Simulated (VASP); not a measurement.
# CuO (C2/c) in VASP: single point with PBE+U

Aim: the single point of CuO with PBE+U.

Everything below comes from runs of VASP 6.6.1. Logs are shortened: lines on timing, memory, paths and dates and some standing lists are left out, and cuts for length are marked.

## (1) Starting point

The structure is monoclinic, space group C2/c (No. 15). The conventional cell has a = 4.684 Å, b = 3.423 Å, c = 5.129 Å, α = 90.00°, β = 99.54°, γ = 90.00°. Cu (site symmetry -1) has 4 O at 1.95 to 1.96 Å as nearest neighbours. O (site symmetry 2) is surrounded by 4 Cu at 1.95 to 1.96 Å.

## (2) Single point, PBE+U

The input, INCAR:

```
PREC = Accurate ; ENCUT = 520
EDIFF = 1E-6 ; ISMEAR = 0
SIGMA = 0.02 ; LREAL = False
LASPH = True ; NELM = 150
ALGO = Fast ; ISIF = 2
LWAVE = False ; LCHARG = False
LMAXMIX = 4 ; LDAU = True
LDAUTYPE = 2 ; LDAUL = 2 -1
LDAUU = 6 0 ; LDAUJ = 0 0
LDAUPRINT = 1 ; GGA = PE
NBANDS = 25
```

The input, KPOINTS:

```
regular mesh
0
Gamma
  8 8 5
```

The input, POSCAR:

```
CuO
1.0
    2.3420000000     -1.7115000000      0.0000000000
    2.3420000000      1.7115000000      0.0000000000
   -0.8500605740      0.0000000000      5.0580666287
Cu O
2 2
Direct
    0.0000000000      0.5000000000      0.0000000000
    0.5000000000      0.0000000000      0.5000000000
    0.5816000000      0.4184000000      0.2500000000
    0.4184000000      0.5816000000      0.7500000000
```

Potentials or basis: VASP PAW PBE potentials, release 64 (Cu, O).

Started as:

```
cat potpaw_PBE.64/Cu/POTCAR potpaw_PBE.64/O/POTCAR > POTCAR
mpirun -np 1 vasp_std > vasp.out
```

OUTCAR:

```text
PREC = Accurate
   ENCUT = 520
   EDIFF = 1E-6
   ISMEAR = 0
   LREAL = False
   LASPH = True
   NELM = 150
   ISIF = 2
   GGA = PE

 ion  position               nearest neighbor table
   1  0.000  0.500  0.000-   3 1.95   4 1.95   4 1.96   3 1.96
   2  0.500  0.000  0.500-   4 1.95   3 1.95   4 1.96   3 1.96
   3  0.582  0.418  0.250-   2 1.95   1 1.95   2 1.96   1 1.96
   4  0.418  0.582  0.750-   1 1.95   2 1.95   2 1.96   1 1.96

  LATTYP: Found a base centered monoclinic cell.
 ALAT       =     4.6840000000
 B/A-ratio  =     0.7307856533
 C/A-ratio  =     1.0950042699
 COS(beta)  =    -0.1657361228

  Lattice vectors:

 A1 = (   2.3420000000,  -1.7115000000,   0.0000000000)
 A2 = (   2.3420000000,   1.7115000000,   0.0000000000)
 A3 = (  -0.8500605740,   0.0000000000,   5.0580666287)

Analysis of symmetry for initial positions (statically):
=====================================================================
 Subroutine PRICEL returns:
 Original cell was already a primitive cell.

 Routine SETGRP: Setting up the symmetry group for a
 base centered monoclinic supercell.

 Subroutine GETGRP returns: Found  4 space group operations
 (whereof  2 operations were pure point group operations)
 out of a pool of  4 trial point group operations.

The static configuration has the point symmetry S_2 .
 The point group associated with its full space group is C_2h.

Analysis of symmetry for dynamics (positions and initial velocities):
=====================================================================
 Subroutine PRICEL returns:
 Original cell was already a primitive cell.

 Routine SETGRP: Setting up the symmetry group for a
 base centered monoclinic supercell.

 Subroutine GETGRP returns: Found  4 space group operations
 (whereof  2 operations were pure point group operations)
 out of a pool of  4 trial point group operations.

The dynamic configuration has the point symmetry S_2 .
 The point group associated with its full space group is C_2h.

 Subroutine INISYM returns: Found  4 space group operations
 (whereof  2 operations are pure point group operations),
 and found     1 'primitive' translations

----------------------------------------------------------------------------------------

                                     Primitive cell

  volume of cell :      40.5488

  direct lattice vectors                    reciprocal lattice vectors
     2.342000000 -1.711500000  0.000000000     0.213492741 -0.292141396  0.035879670
     2.342000000  1.711500000  0.000000000     0.213492741  0.292141396  0.035879670
    -0.850060574  0.000000000  5.058066629     0.000000000  0.000000000  0.197703999

  length of vectors
     2.900723401  2.900723401  5.129000000     0.363611189  0.363611189  0.197703999

  position of ions in fractional coordinates (direct lattice)
     1.000000000  0.500000000  0.000000000
     0.500000000  1.000000000  0.500000000
     0.581600000  0.418400000  0.250000000
     0.418400000  0.581600000  0.750000000

  ion indices of the primitive-cell ions
   primitive index   ion index
                 1           1
                 2           2
                 3           3
                 4           4

[... 100 lines left out ...]
   GGA     = PE    functional components
   LHFCALC =     F    Hartree Fock is set to
   AEXX    =    0.0000 exact exchange contribution
   IVDW    =     0    specifies the selected vdW correction
   LEPSILON=     F    determine dielectric tensor
   LRPA    =     F    only Hartree local field effects (RPA)
 non-spin polarized calculation
 RMM-DIIS sequential band-by-band and
 Gauss-broadening in eV      SIGMA  =   0.02
  energy-cutoff  :      520.00
  volume of cell :       40.55
 maximum number of plane-waves:      1129
 NGX is ok and might be reduce to    24
   NGX = 11   NGY = 11   NGZ = 19

atom =   1  type =  1  l = 2

 onsite density matrix

spin component  1

  0.9591 -0.0098  0.0093  0.0067 -0.0026
 -0.0098  0.9102  0.0009  0.0785 -0.0248
  0.0093  0.0009  0.9725 -0.0020 -0.0006
  0.0067  0.0785 -0.0020  0.8652  0.0315
 -0.0026 -0.0248 -0.0006  0.0315  0.9590

spin component  2

  0.9591 -0.0098  0.0093  0.0067 -0.0026
 -0.0098  0.9102  0.0009  0.0785 -0.0248
  0.0093  0.0009  0.9725 -0.0020 -0.0006
  0.0067  0.0785 -0.0020  0.8652  0.0315
 -0.0026 -0.0248 -0.0006  0.0315  0.9590

 occupancies and eigenvectors

  o =  0.7953  v =  0.0713  0.5851 -0.0147 -0.7718  0.2381  0.0000  0.0000  0.0000  0.0000  0.0000      0.0000  0.0000  0.0000  0.0000  0.0000  0.0000  0.0000  0.0000  0.0000  0.0000
  o =  0.7953  v =  0.0000  0.0000  0.0000  0.0000  0.0000  0.0713  0.5851 -0.0147 -0.7718  0.2381      0.0000  0.0000  0.0000  0.0000  0.0000  0.0000  0.0000  0.0000  0.0000  0.0000
  o =  0.9544  v =  0.8718  0.1263 -0.4391  0.1699 -0.0477  0.0000  0.0000  0.0000  0.0000  0.0000      0.0000  0.0000  0.0000  0.0000  0.0000  0.0000  0.0000  0.0000  0.0000  0.0000
  o =  0.9544  v =  0.0000  0.0000  0.0000  0.0000  0.0000  0.8718  0.1263 -0.4391  0.1699 -0.0477      0.0000  0.0000  0.0000  0.0000  0.0000  0.0000  0.0000  0.0000  0.0000  0.0000
  o =  0.9679  v = -0.0141 -0.3376 -0.2311 -0.4902 -0.7695  0.0000  0.0000  0.0000  0.0000  0.0000      0.0000  0.0000  0.0000  0.0000  0.0000  0.0000  0.0000  0.0000  0.0000  0.0000
  o =  0.9679  v =  0.0000  0.0000  0.0000  0.0000  0.0000 -0.0141 -0.3376 -0.2311 -0.4902 -0.7695      0.0000  0.0000  0.0000  0.0000  0.0000  0.0000  0.0000  0.0000  0.0000  0.0000
  o =  0.9702  v =  0.0000  0.0000  0.0000  0.0000  0.0000 -0.0841  0.6969  0.2267  0.3354 -0.5860      0.0000  0.0000  0.0000  0.0000  0.0000  0.0000  0.0000  0.0000  0.0000  0.0000
  o =  0.9702  v = -0.0841  0.6969  0.2267  0.3354 -0.5860  0.0000  0.0000  0.0000  0.0000  0.0000      0.0000  0.0000  0.0000  0.0000  0.0000  0.0000  0.0000  0.0000  0.0000  0.0000
  o =  0.9780  v =  0.0000  0.0000  0.0000  0.0000  0.0000 -0.4770  0.2053 -0.8379  0.1504  0.0745      0.0000  0.0000  0.0000  0.0000  0.0000  0.0000  0.0000  0.0000  0.0000  0.0000
  o =  0.9780  v = -0.4770  0.2053 -0.8379  0.1504  0.0745  0.0000  0.0000  0.0000  0.0000  0.0000      0.0000  0.0000  0.0000  0.0000  0.0000  0.0000  0.0000  0.0000  0.0000  0.0000

atom =   2  type =  1  l = 2

 onsite density matrix

spin component  1

  0.9591 -0.0098 -0.0093 -0.0067  0.0026
 -0.0098  0.9102 -0.0009 -0.0785  0.0248
 -0.0093 -0.0009  0.9725 -0.0020 -0.0006
 -0.0067 -0.0785 -0.0020  0.8652  0.0315
  0.0026  0.0248 -0.0006  0.0315  0.9590

spin component  2

  0.9591 -0.0098 -0.0093 -0.0067  0.0026
 -0.0098  0.9102 -0.0009 -0.0785  0.0248
 -0.0093 -0.0009  0.9725 -0.0020 -0.0006
 -0.0067 -0.0785 -0.0020  0.8652  0.0315
  0.0026  0.0248 -0.0006  0.0315  0.9590

 occupancies and eigenvectors

  o =  0.7953  v = -0.0713 -0.5851 -0.0147 -0.7718  0.2381  0.0000  0.0000  0.0000  0.0000  0.0000      0.0000  0.0000  0.0000  0.0000  0.0000  0.0000  0.0000  0.0000  0.0000  0.0000
  o =  0.7953  v =  0.0000  0.0000  0.0000  0.0000  0.0000 -0.0713 -0.5851 -0.0147 -0.7718  0.2381      0.0000  0.0000  0.0000  0.0000  0.0000  0.0000  0.0000  0.0000  0.0000  0.0000
  o =  0.9544  v =  0.8718  0.1263  0.4391 -0.1699  0.0477  0.0000  0.0000  0.0000  0.0000  0.0000      0.0000  0.0000  0.0000  0.0000  0.0000  0.0000  0.0000  0.0000  0.0000  0.0000
  o =  0.9544  v =  0.0000  0.0000  0.0000  0.0000  0.0000  0.8718  0.1263  0.4391 -0.1699  0.0477      0.0000  0.0000  0.0000  0.0000  0.0000  0.0000  0.0000  0.0000  0.0000  0.0000
  o =  0.9679  v =  0.0141  0.3376 -0.2311 -0.4902 -0.7695  0.0000  0.0000  0.0000  0.0000  0.0000      0.0000  0.0000  0.0000  0.0000  0.0000  0.0000  0.0000  0.0000  0.0000  0.0000
  o =  0.9679  v =  0.0000  0.0000  0.0000  0.0000  0.0000  0.0141  0.3376 -0.2311 -0.4902 -0.7695      0.0000  0.0000  0.0000  0.0000  0.0000  0.0000  0.0000  0.0000  0.0000  0.0000
  o =  0.9702  v =  0.0000  0.0000  0.0000  0.0000  0.0000  0.0841 -0.6969  0.2267  0.3354 -0.5860      0.0000  0.0000  0.0000  0.0000  0.0000  0.0000  0.0000  0.0000  0.0000  0.0000
  o =  0.9702  v =  0.0841 -0.6969  0.2267  0.3354 -0.5860  0.0000  0.0000  0.0000  0.0000  0.0000      0.0000  0.0000  0.0000  0.0000  0.0000  0.0000  0.0000  0.0000  0.0000  0.0000
  o =  0.9780  v =  0.0000  0.0000  0.0000  0.0000  0.0000 -0.4770  0.2053  0.8379 -0.1504 -0.0745      0.0000  0.0000  0.0000  0.0000  0.0000  0.0000  0.0000  0.0000  0.0000  0.0000
  o =  0.9780  v = -0.4770  0.2053  0.8379 -0.1504 -0.0745  0.0000  0.0000  0.0000  0.0000  0.0000      0.0000  0.0000  0.0000  0.0000  0.0000  0.0000  0.0000  0.0000  0.0000  0.0000

 number of electron      34.0000001 magnetization

 Free energy of the ion-electron system (eV)
  ---------------------------------------------------
  ext. energy  EPLUGINS =         0.00000000
  ---------------------------------------------------
  free energy    TOTEN  =       -15.65117270 eV

  energy without entropy =      -15.65090116  energy(sigma->0) =      -15.65103693

 E-fermi :   5.1238     XC(G=0): -11.8288

 val. band max:        5.1170782398   @ k =   0.3750  -0.0000   0.0000
 cond. band min:       5.1423784010   @ k =  -0.3750   0.3750   0.4000
 fundamental gap:      0.0253001612
 Fermi energy:         5.1238204965

 k-point     1 :       0.0000    0.0000    0.0000
  band No.  band energies     occupation
      1     -14.4093      2.00000
      2     -13.0772      2.00000
      3      -2.9127      2.00000
      4      -0.5854      2.00000
      5      -0.3214      2.00000
      6       0.6759      2.00000
[... 661 lines left out ...]
     24      20.1980      0.00000
     25      20.8455      0.00000

 [... further k-points ...]

------------------------ aborting loop because EDIFF is reached ----------------------------------------

  FORCE on cell =-STRESS in cart. coord.  units (eV):
  Direction    XX          YY          ZZ          XY          YZ          ZX
  --------------------------------------------------------------------------------------
  -------------------------------------------------------------------------------------
  Total        0.5026233      0.7307494      0.1247588      0.0000000      0.0000000     -0.1133254
  in kB       19.8598010     28.8735850      4.9295080      0.0000000      0.0000000     -4.4777449
  external PRESSURE =      17.8876313 kB  Pullay stress =       0.0000000 kB

 VOLUME and BASIS-vectors are now :
 -----------------------------------------------------------------------------
  energy-cutoff  :      520.00
  volume of cell :       40.55
      direct lattice vectors                 reciprocal lattice vectors
     2.342000000 -1.711500000  0.000000000     0.213492741 -0.292141396  0.035879670
     2.342000000  1.711500000  0.000000000     0.213492741  0.292141396  0.035879670
    -0.850060574  0.000000000  5.058066629     0.000000000  0.000000000  0.197703999

 POSITION                                       TOTAL-FORCE (eV/Angst)
 -----------------------------------------------------------------------------------
      1.17100      0.85575      0.00000         0.000000      0.000000      0.000000
      0.74597     -0.85575      2.52903         0.000000      0.000000      0.000000
      2.12948     -0.27932      1.26452        -0.000000      0.174303      0.000000
      1.70445      0.27932      3.79355        -0.000000     -0.174303      0.000000
 -----------------------------------------------------------------------------------
    total drift:                                0.000000      0.000000     -0.000000

  FREE ENERGIE OF THE ION-ELECTRON SYSTEM (eV)
  ---------------------------------------------------
  free  energy   TOTEN  =       -15.6511726962 eV

  energy  without entropy=      -15.6509011642  energy(sigma->0) =      -15.65103693
```

It took 64 s on 1 thread of AMD EPYC 9R45 (Zen 5), shared host; peak memory 0.18 GiB.

What came out:

| Item | Value |
| --- | --- |
| Free energy | -15.6512 eV |
| Pressure | 1.8 GPa |
| Largest force | 0.174 eV/Å |
| Band gap on the k mesh | none (metal or under the smearing width) |

Forces in eV/Å, atoms in the order of the input:
```
Cu   0.000  0.000  0.000
Cu   0.000  0.000  0.000
O    0.000  0.174  0.000
O    0.000 -0.174  0.000
```

Stress tensor (GPa, compression positive):
```
 1.99  0.00 -0.45
 0.00  2.89  0.00
-0.45  0.00  0.49
```

Eigenvalues of the final occupation matrices:
| site | spin | trace | eigenvalues |
| --- | --- | --- | --- |
| site 1 d | 1 | 4.67 | 0.80 0.95 0.97 0.97 0.98 |
| site 1 d | 2 | 4.67 | 0.80 0.95 0.97 0.97 0.98 |
| site 2 d | 1 | 4.67 | 0.80 0.95 0.97 0.97 0.98 |
| site 2 d | 2 | 4.67 | 0.80 0.95 0.97 0.97 0.98 |

Caveat: the run has no spin polarisation; U without spin polarisation on a metal has little footing.
